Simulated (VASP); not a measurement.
# ZnGeN2 (Pna2_1) in VASP: a series of runs

One crystal, ZnGeN2, is run at these levels: PBE; tasks: relaxation of cell and atoms.

Everything below comes from runs of VASP 6.6.1. Logs are shortened: lines on timing, memory, paths and dates and some standing lists are left out, and cuts for length are marked.

### Step 1. The structure

Symmetry: Pna2_1, No. 33, orthorhombic system. The conventional cell has a = 5.454 Å, b = 6.441 Å, c = 5.194 Å, α = 90.00°, β = 90.00°, γ = 90.00°. Zn (site symmetry 1) is surrounded by 4 N at 2.00 to 2.03 Å. Ge (site symmetry 1) has 4 N at 1.86 to 1.90 Å as nearest neighbours. Around N (site symmetry 1) lie 2 Ge at 1.89 to 1.90 Å and 2 Zn at 2.02 to 2.03 Å. N (site symmetry 1) is surrounded by 2 Ge at 1.86 to 1.89 Å and 2 Zn at 2.00 to 2.03 Å.

### Step 2. Relaxation of cell and atoms, PBE

File INCAR:

```
SYSTEM = ZnGeN2
  PREC = Accurate
  ENCUT = 600
  EDIFF = 1E-6
  ISMEAR = 0
  SIGMA = 0.03
  LREAL = .False.
  LASPH = .True.
  NELM = 80
  ALGO = Normal
  ISIF = 3
  LWAVE = .False.
  LCHARG = .False.
  GGA = PE
  IBRION = 2
  NSW = 90
  EDIFFG = -0.01
  LUSENCCL = .False.
```

File KPOINTS:

```
regular mesh
0
Gamma
  6 4 6
  0 0 0
```

File POSCAR:

```
ZnGeN2
1.0
    5.4540000000      0.0000000000      0.0000000000
    0.0000000000      6.4410000000      0.0000000000
    0.0000000000      0.0000000000      5.1940000000
Zn Ge N
4 4 8
Direct
    0.0830000000      0.6200000000      0.0000000000
    0.9170000000      0.3800000000      0.5000000000
    0.4170000000      0.1200000000      0.5000000000
    0.5830000000      0.8800000000      0.0000000000
    0.0830000000      0.1250000000      0.0000000000
    0.9170000000      0.8750000000      0.5000000000
    0.4170000000      0.6250000000      0.5000000000
    0.5830000000      0.3750000000      0.0000000000
    0.0700000000      0.1150000000      0.3650000000
    0.9300000000      0.8850000000      0.8650000000
    0.4300000000      0.6150000000      0.8650000000
    0.5700000000      0.3850000000      0.3650000000
    0.0950000000      0.6400000000      0.3850000000
    0.9050000000      0.3600000000      0.8850000000
    0.4050000000      0.1400000000      0.8850000000
    0.5950000000      0.8600000000      0.3850000000
```

Potentials or basis: VASP PAW PBE potentials, release 64 (Zn, Ge_d, N).

Started as:

```sh
$ cat potpaw_PBE.64/Zn/POTCAR potpaw_PBE.64/Ge_d/POTCAR potpaw_PBE.64/N/POTCAR > POTCAR
$ mpirun -np 1 vasp_std > vasp.out
```

OUTCAR:

```text
SYSTEM = ZnGeN2
   PREC = Accurate
   ENCUT = 600
   EDIFF = 1E-6
   ISMEAR = 0
   LREAL = .False.
   LASPH = .True.
   NELM = 80
   ISIF = 3
   GGA = PE
   IBRION = 2
   NSW = 90
   EDIFFG = -0.01

 ion  position               nearest neighbor table
   1  0.083  0.620  0.000-  13 2.00  11 2.02  10 2.03  14 2.03
   2  0.917  0.380  0.500-  14 2.00  12 2.02   9 2.03  13 2.03
   3  0.417  0.120  0.500-  15 2.00   9 2.02  12 2.03  16 2.03
   4  0.583  0.880  0.000-  16 2.00  10 2.02  11 2.03  15 2.03
   5  0.083  0.125  0.000-  15 1.86  10 1.89  14 1.89   9 1.90
   6  0.917  0.875  0.500-  16 1.86   9 1.89  13 1.89  10 1.90
[... 8 lines left out ...]
  15  0.405  0.140  0.885-   5 1.86   8 1.89   3 2.00   4 2.03
  16  0.595  0.860  0.385-   6 1.86   7 1.89   4 2.00   3 2.03

  LATTYP: Found a simple orthorhombic cell.
 ALAT       =     5.1940000000
 B/A-ratio  =     1.0500577590
 C/A-ratio  =     1.2400847131

  Lattice vectors:

 A1 = (   0.0000000000,   0.0000000000,   5.1940000000)
 A2 = (   5.4540000000,   0.0000000000,   0.0000000000)
 A3 = (   0.0000000000,   6.4410000000,   0.0000000000)

Analysis of symmetry for initial positions (statically):
=====================================================================
 Subroutine PRICEL returns:
 Original cell was already a primitive cell.

 Routine SETGRP: Setting up the symmetry group for a
 simple orthorhombic supercell.

 Subroutine GETGRP returns: Found  4 space group operations
 (whereof  1 operations were pure point group operations)
 out of a pool of  8 trial point group operations.

The static configuration has the point symmetry C_1 .
 The point group associated with its full space group is C_2v.

Analysis of symmetry for dynamics (positions and initial velocities):
=====================================================================
 Subroutine PRICEL returns:
 Original cell was already a primitive cell.

 Routine SETGRP: Setting up the symmetry group for a
 simple orthorhombic supercell.

 Subroutine GETGRP returns: Found  4 space group operations
 (whereof  1 operations were pure point group operations)
 out of a pool of  8 trial point group operations.

The dynamic configuration has the point symmetry C_1 .
 The point group associated with its full space group is C_2v.

 Subroutine INISYM returns: Found  4 space group operations
 (whereof  1 operations are pure point group operations),
 and found     1 'primitive' translations

----------------------------------------------------------------------------------------

                                     Primitive cell

  volume of cell :     182.4611

  direct lattice vectors                    reciprocal lattice vectors
     5.454000000  0.000000000  0.000000000     0.183351669  0.000000000  0.000000000
     0.000000000  6.441000000  0.000000000     0.000000000  0.155255395  0.000000000
     0.000000000  0.000000000  5.194000000     0.000000000  0.000000000  0.192529842

  length of vectors
     5.454000000  6.441000000  5.194000000     0.183351669  0.155255395  0.192529842

  position of ions in fractional coordinates (direct lattice)
     0.083000000  0.620000000  0.000000000
     0.917000000  0.380000000  0.500000000
     0.417000000  0.120000000  0.500000000
     0.583000000  0.880000000  0.000000000
     0.083000000  0.125000000  0.000000000
     0.917000000  0.875000000  0.500000000
[... 8 lines left out ...]
     0.405000000  0.140000000  0.885000000
     0.595000000  0.860000000  0.385000000

  ion indices of the primitive-cell ions
   primitive index   ion index
                 1           1
                 2           2
                 3           3
                 4           4
                 5           5
                 6           6
[... 8 lines left out ...]
                15          15
                16          16

----------------------------------------------------------------------------------------

 KPOINTS: regular mesh

Automatic generation of k-mesh.
 Grid dimensions read from file:
 generate k-points for:    6    4    6

 Generating k-lattice:

  Cartesian coordinates                     Fractional coordinates (reciprocal lattice)
     0.030558611  0.000000000  0.000000000     0.166666667  0.000000000  0.000000000
     0.000000000  0.038813849  0.000000000     0.000000000  0.250000000  0.000000000
     0.000000000  0.000000000  0.032088307     0.000000000  0.000000000  0.166666667

  Length of vectors
     0.030558611  0.038813849  0.032088307

  Shift w.r.t. Gamma in fractional coordinates (k-lattice)
     0.000000000  0.000000000  0.000000000

 Subroutine IBZKPT returns following result:
 ===========================================

 Found     48 irreducible k-points:

 Following reciprocal coordinates:
            Coordinates               Weight
  0.000000  0.000000  0.000000      1.000000
  0.166667  0.000000  0.000000      2.000000
  0.333333  0.000000  0.000000      2.000000
  0.500000  0.000000  0.000000      1.000000
  0.000000  0.250000  0.000000      2.000000
  0.166667  0.250000  0.000000      4.000000
[... 16 lines left out ...]
  0.333333  0.500000  0.166667      4.000000
  0.500000  0.500000  0.166667      2.000000
 [... further k-points ...]
   k-points           NKPTS =     48   k-points in BZ     NKDIM =     48   number of bands    NBANDS=     86
   number of dos      NEDOS =    301   number of ions     NIONS =     16
   total plane-waves  NPLWV = 108864
   dimension x,y,z NGX =    48 NGY =   54 NGZ =   42
   dimension x,y,z NGXF=    96 NGYF=  108 NGZF=   84
   ions per type =               4   4   8
   NGX,Y,Z   is equivalent  to a cutoff of  14.63, 13.94, 13.44 a.u.
   NGXF,Y,Z  is equivalent  to a cutoff of  29.26, 27.88, 26.89 a.u.
 SYSTEM =  ZnGeN2
   PREC   = accura    normal or accurate (medium, high low for compatibility)
   ISTART =      0    job   : 0-new  1-cont  2-samecut
   ICHARG =      2    charge: 1-file 2-atom 10-const
   ISPIN  =      1    spin polarized calculation?
   LNONCOLLINEAR =      F non collinear calculations
   LSORBIT =      F    spin-orbit coupling
   LASPH  =      T    aspherical Exc in radial PAW
   ENCUT  =  600.0 eV  44.10 Ry    6.64 a.u.  10.89 12.86 10.37*2*pi/ulx,y,z
   NELM   =     80;   NELMIN=  2; NELMDL= -5     # of ELM steps
   EDIFF  = 0.1E-05   stopping-criterion for ELM
   LREAL  =      F    real-space projection
   EDIFFG = -.1E-01   stopping-criterion for IOM
   NSW    =     90    number of steps for IOM
   IBRION =      2    ionic relax: 0-MD 1-quasi-New 2-CG
   NFREE  =      1    steps in history (QN), initial steepest desc. (CG)
   ISIF   =      3    stress and relaxation
   ISYM   =      2    0-nonsym 1-usesym 2-fastsym
   POTIM  = 0.5000    time-step for ionic-motion
   TEBEG  =    0.0;   TEEND  =   0.0 temperature during run
   PSTRESS=    0.0 pullay stress
   NELECT =     144.0000    total number of electrons
   NUPDOWN=      -1.0000    fix difference up-down
   EMIN   =  10.00;   EMAX   =-10.00  energy-range for DOS
   EFERMI =   0.00;   METHOD = LEGACY
   ISMEAR =     0;   SIGMA  =   0.03  broadening in eV -4-tet -1-fermi 0-gaus
   EFERMI_NEDOS =   21; number of points for ismear=-14 and -15
   IALGO  =     38    algorithm
   IMIX   =      4    mixing-type and parameters
     AMIX     =   0.40;   BMIX     =  1.00
     AMIX_MAG =   1.60;   BMIX_MAG =  1.00
  volume/ion in A,a.u.               =      11.40        76.96
  Fermi-wavevector in a.u.,A,eV,Ry     =   1.512884  2.858936 31.141246  2.288817
  Thomas-Fermi vector in A             =   2.622749
   LORBIT       =      0    0 simple, 1 ext, 2 COOP (PROOUT), +10 PAW based schemes
   GGA     = PE    functional components
   LHFCALC =     F    Hartree Fock is set to
   AEXX    =    0.0000 exact exchange contribution
   IVDW    =     0    specifies the selected vdW correction
   LEPSILON=     F    determine dielectric tensor
   LRPA    =     F    only Hartree local field effects (RPA)
 conjugate gradient relaxation of ions
 non-spin polarized calculation
 Gauss-broadening in eV      SIGMA  =   0.03
  energy-cutoff  :      600.00
  volume of cell :      182.46
 maximum number of plane-waves:      6126
 NGX is ok and might be reduce to    48
   NGX = 21   NGY = 25   NGZ = 21

--------------------------------------- Ionic step        1  -------------------------------------------

 number of electron     144.0000010 magnetization

 Free energy of the ion-electron system (eV)
  ---------------------------------------------------
  ext. energy  EPLUGINS =         0.00000000
  ---------------------------------------------------
  free energy    TOTEN  =       -91.96467258 eV

  energy without entropy =      -91.96467258  energy(sigma->0) =      -91.96467258

------------------------ aborting loop because EDIFF is reached ----------------------------------------

  FORCE on cell =-STRESS in cart. coord.  units (eV):
  Direction    XX          YY          ZZ          XY          YZ          ZX
  --------------------------------------------------------------------------------------
  -------------------------------------------------------------------------------------
  Total        6.7234532      3.0034252      4.8458332      0.0000000      0.0000000      0.0000000
  in kB       59.0381296     26.3728471     42.5508918      0.0000000      0.0000000      0.0000000
  external PRESSURE =      42.6539562 kB  Pullay stress =       0.0000000 kB
[... 131 lines left out ...]
  FREE ENERGIE OF THE ION-ELECTRON SYSTEM (eV)
  ---------------------------------------------------
  free  energy   TOTEN  =       -92.1337094490 eV

  energy  without entropy=      -92.1337094490  energy(sigma->0) =      -92.13370945

[... ionic steps 4 to 11 ...]

--------------------------------------- Ionic step       12  -------------------------------------------

 number of electron     144.0000016 magnetization

------------------------ aborting loop because EDIFF is reached ----------------------------------------
[... 95 lines left out ...]
--------------------------------------- Ionic step       14  -------------------------------------------

 number of electron     144.0000016 magnetization

 Free energy of the ion-electron system (eV)
  ---------------------------------------------------
  ext. energy  EPLUGINS =         0.00000000
  ---------------------------------------------------
  free energy    TOTEN  =       -92.18754782 eV

  energy without entropy =      -92.18754782  energy(sigma->0) =      -92.18754782

 E-fermi :   4.2352     XC(G=0): -11.4296

 val. band max:        4.0735673136   @ k =   0.0000   0.0000   0.0000
 cond. band min:       5.7510010053   @ k =   0.0000   0.0000   0.0000
 fundamental gap:      1.6774336917
 Fermi energy:         4.2352425840

 k-point     1 :       0.0000    0.0000    0.0000
  band No.  band energies     occupation
      1     -19.8784      2.00000
      2     -19.8769      2.00000
      3     -19.8676      2.00000
      4     -19.8587      2.00000
      5     -19.8574      2.00000
      6     -19.8280      2.00000
[... 2077 lines left out ...]
     83      10.9208      0.00000
     84      10.9765      0.00000

 [... further k-points ...]

 [bands above 84 left out]

------------------------ aborting loop because EDIFF is reached ----------------------------------------

  FORCE on cell =-STRESS in cart. coord.  units (eV):
  Direction    XX          YY          ZZ          XY          YZ          ZX
  --------------------------------------------------------------------------------------
  -------------------------------------------------------------------------------------
  Total       -0.0791535     -0.0740759     -0.0762231      0.0000000      0.0000000      0.0000000
  in kB       -0.6751752     -0.6318630     -0.6501791      0.0000000      0.0000000      0.0000000
  external PRESSURE =      -0.6524058 kB  Pullay stress =       0.0000000 kB
[... 31 lines left out ...]
  FREE ENERGIE OF THE ION-ELECTRON SYSTEM (eV)
  ---------------------------------------------------
  free  energy   TOTEN  =       -92.1875478246 eV

  energy  without entropy=      -92.1875478246  energy(sigma->0) =      -92.18754782

 reached required accuracy - stopping structural energy minimisation
```

It took 1.9 h on 1 × NVIDIA H100 80GB with 1 thread of AMD EPYC 7R13 (Zen 3), shared host; peak memory 1.8 GiB.

What came out:

- Free energy: -92.1875 eV
- Relaxed volume: 11.74 Å³/atom
- Relaxed cell: a = 5.509 Å, b = 6.496 Å, c = 5.249 Å, α = 90.00°, β = 90.00°, γ = 90.00°
- Space group after relaxing (to 0.05 Å): Pna2_1 (No. 33)
- Energy gained by relaxing: 13.9 meV/atom
- Ionic steps: 14
- Pressure after relaxing: -0.1 GPa
- Largest force after relaxing: 0.008 eV/Å
- Band gap on the k mesh: 1.68 eV, direct

Forces in eV/Å, atoms in the order of the input:
```
Zn   0.002  0.002  0.002
Zn  -0.002 -0.002  0.002
Zn  -0.002  0.002  0.002
Zn   0.002 -0.002  0.002
Ge   0.007 -0.001 -0.002
Ge  -0.007  0.001 -0.002
Ge  -0.007 -0.001 -0.002
Ge   0.007  0.001 -0.002
N    0.007 -0.002 -0.002
N   -0.007  0.002 -0.002
N   -0.007 -0.002 -0.002
N    0.007  0.002 -0.002
N    0.004  0.003  0.003
N   -0.004 -0.003  0.003
N   -0.004  0.003  0.003
N    0.004 -0.003  0.003
```

Step by step:
```csv
step,energy change (eV),largest force (eV/Å),pressure (GPa),volume (Å³)
1,0.0000,0.7369,4.27,182.46
2,-0.1466,0.5305,-2.62,190.59
3,-0.1690,0.4479,-0.99,188.33
4,-0.2122,0.1348,-0.18,187.87
5,-0.2130,0.1586,-0.03,187.80
6,-0.2189,0.0902,0.08,187.69
7,-0.2208,0.1228,0.18,187.59
8,-0.2220,0.0517,-0.16,187.95
9,-0.2225,0.0187,0.04,187.83
10,-0.2225,0.0194,-0.06,187.84
11,-0.2228,0.0210,0.06,187.76
12,-0.2228,0.0207,0.06,187.75
13,-0.2229,0.0102,-0.11,187.85
14,-0.2229,0.0079,-0.07,187.83
```

Final structure:
```
Zn Ge N
1.0
     5.50927    0.00000    0.00000
     0.00000    6.49568    0.00000
     0.00000    0.00000    5.24863
Zn Ge N
4 4 8
Direct
  0.08426 0.62462 0.99929
  0.91574 0.37538 0.49929
  0.41574 0.12462 0.49929
  0.58426 0.87538 0.99929
  0.07630 0.12548 0.99997
  0.92370 0.87452 0.49997
  0.42370 0.62548 0.49997
  0.57630 0.37452 0.99997
  0.06581 0.11018 0.35866
  0.93419 0.88982 0.85866
  0.43419 0.61018 0.85866
  0.56581 0.38982 0.35866
  0.09810 0.64015 0.39208
  0.90190 0.35985 0.89208
  0.40190 0.14015 0.89208
  0.59810 0.85985 0.39208
```

A hybrid or GW would open this gap; PBE tends to underestimate it. Zero-point motion and thermal expansion aren't in these numbers.

### Step 3. Relaxation of cell and atoms, PBE

This run uses another cell than the first one, of 11.74 Å³/atom, 1.029 times its volume.

INCAR: that of step 2 with these lines changed.

```diff
@@ -3,3 +3,3 @@
   ENCUT = 600
-  EDIFF = 1E-6
+  EDIFF = 1E-7
   ISMEAR = 0
@@ -16,3 +16,3 @@
   NSW = 90
-  EDIFFG = -0.01
+  EDIFFG = -0.005
   LUSENCCL = .False.
```

KPOINTS is that of step 2.

File POSCAR:

```
ZnGeN2                                  
1.0
    5.5092676872      0.0000000000      0.0000000000
    0.0000000000      6.4956840218      0.0000000000
    0.0000000000      0.0000000000      5.2486264782
  Zn              Ge              N             
     4     4     8
Direct
     0.0842590908237633    0.6246232647046356    0.9992920113802904
     0.9157409091762367    0.3753767352953643    0.4992920113802905
     0.4157409091762368    0.1246232647046357    0.4992920113802905
     0.5842590908237633    0.8753767352953644    0.9992920113802904
     0.0763020336365122    0.1254805678049058    0.9999667897877950
     0.9236979663634878    0.8745194321950943    0.4999667897877949
     0.4236979663634878    0.6254805678049057    0.4999667897877949
     0.5763020336365122    0.3745194321950941    0.9999667897877950
     0.0658089685926681    0.1101819192065926    0.3586642588410560
     0.9341910314073320    0.8898180807934076    0.8586642588410560
     0.4341910314073320    0.6101819192065924    0.8586642588410560
     0.5658089685926680    0.3898180807934074    0.3586642588410560
     0.0981038975331002    0.6401464693539882    0.3920769399908587
     0.9018961024668998    0.3598535306460118    0.8920769399908588
     0.4018961024668998    0.1401464693539881    0.8920769399908588
     0.5981038975331002    0.8598535306460118    0.3920769399908587
```

Potentials or basis: VASP PAW PBE potentials, release 64 (Zn, Ge_d, N).

Started as:

```sh
$ cat potpaw_PBE.64/Zn/POTCAR potpaw_PBE.64/Ge_d/POTCAR potpaw_PBE.64/N/POTCAR > POTCAR
$ mpirun -np 1 vasp_std > vasp.out
```

Run time: 41 min. Hardware: 1 × NVIDIA H100 80GB with 1 thread of AMD EPYC 7R13 (Zen 3), shared host; peak memory 1.8 GiB.

It converged, with:

| Item | Value |
| --- | --- |
| Free energy | -92.1948 eV |
| Relaxed volume | 11.73 Å³/atom |
| Relaxed cell | a = 5.509 Å, b = 6.495 Å, c = 5.248 Å, α = 90.00°, β = 90.00°, γ = 90.00° |
| Space group after relaxing (to 0.05 Å) | Pna2_1 (No. 33) |
| Energy gained by relaxing | 0.0 meV/atom |
| Ionic steps | 6 |
| Pressure after relaxing | 0.0 GPa |
| Largest force after relaxing | 0.003 eV/Å |
| Band gap on the k mesh | 1.68 eV, direct |

Forces on the atoms (eV/Å):
```
Zn   0.000  0.001  0.001
Zn   0.000 -0.001  0.001
Zn   0.000  0.001  0.001
Zn   0.000 -0.001  0.001
Ge   0.001 -0.001 -0.001
Ge  -0.001  0.001 -0.001
Ge  -0.001 -0.001 -0.001
Ge   0.001  0.001 -0.001
N    0.003 -0.001  0.000
N   -0.003  0.001  0.000
N   -0.003 -0.001  0.000
N    0.003  0.001  0.000
N   -0.001  0.000  0.000
N    0.001  0.000  0.000
N    0.001  0.000  0.000
N   -0.001  0.000  0.000
```

Final structure:
```cif
data_structure
_symmetry_space_group_name_H-M 'P 1'
_symmetry_Int_Tables_number 1
_cell_length_a 5.5087
_cell_length_b 6.4946
_cell_length_c 5.2478
_cell_angle_alpha 90.000
_cell_angle_beta 90.000
_cell_angle_gamma 90.000
_cell_volume 187.75
loop_
_atom_site_label
_atom_site_type_symbol
_atom_site_fract_x
_atom_site_fract_y
_atom_site_fract_z
_atom_site_occupancy
Zn1 Zn 0.08428 0.62464 0.99931 1
Zn2 Zn 0.91572 0.37536 0.49931 1
Zn3 Zn 0.41572 0.12464 0.49931 1
Zn4 Zn 0.58428 0.87536 0.99931 1
Ge1 Ge 0.07635 0.12547 0.99994 1
Ge2 Ge 0.92365 0.87453 0.49994 1
Ge3 Ge 0.42365 0.62547 0.49994 1
Ge4 Ge 0.57635 0.37453 0.99994 1
N1 N 0.06589 0.11017 0.35865 1
N2 N 0.93411 0.88983 0.85865 1
N3 N 0.43411 0.61017 0.85865 1
N4 N 0.56589 0.38983 0.35865 1
N5 N 0.09812 0.64017 0.39210 1
N6 N 0.90188 0.35983 0.89210 1
N7 N 0.40188 0.14017 0.89210 1
N8 N 0.59812 0.85983 0.39210 1
```

Levels at points of the mesh, in eV from the valence-band top:
```tsv
k point	band 70	band 71	band 72	band 73	band 74	band 75
(0.00, 0.00, 0.00)	-0.09	-0.06	0.00	1.68	4.09	5.01
(0.50, 0.00, 0.00)	-0.52	-0.27	-0.27	3.98	3.98	4.74
(0.00, 0.50, 0.00)	-0.61	-0.38	-0.38	3.72	3.72	5.23
(0.50, 0.50, 0.00)	-0.71	-0.67	-0.67	4.58	4.58	5.08
(0.00, 0.00, 0.50)	-0.41	-0.35	-0.35	3.84	3.84	4.28
(0.50, 0.00, 0.50)	-0.70	-0.70	-0.70	4.23	4.23	4.23
(0.00, 0.50, 0.50)	-0.87	-0.47	-0.47	4.66	4.66	5.14
(0.50, 0.50, 0.50)	-0.91	-0.77	-0.77	4.75	4.75	5.05
```
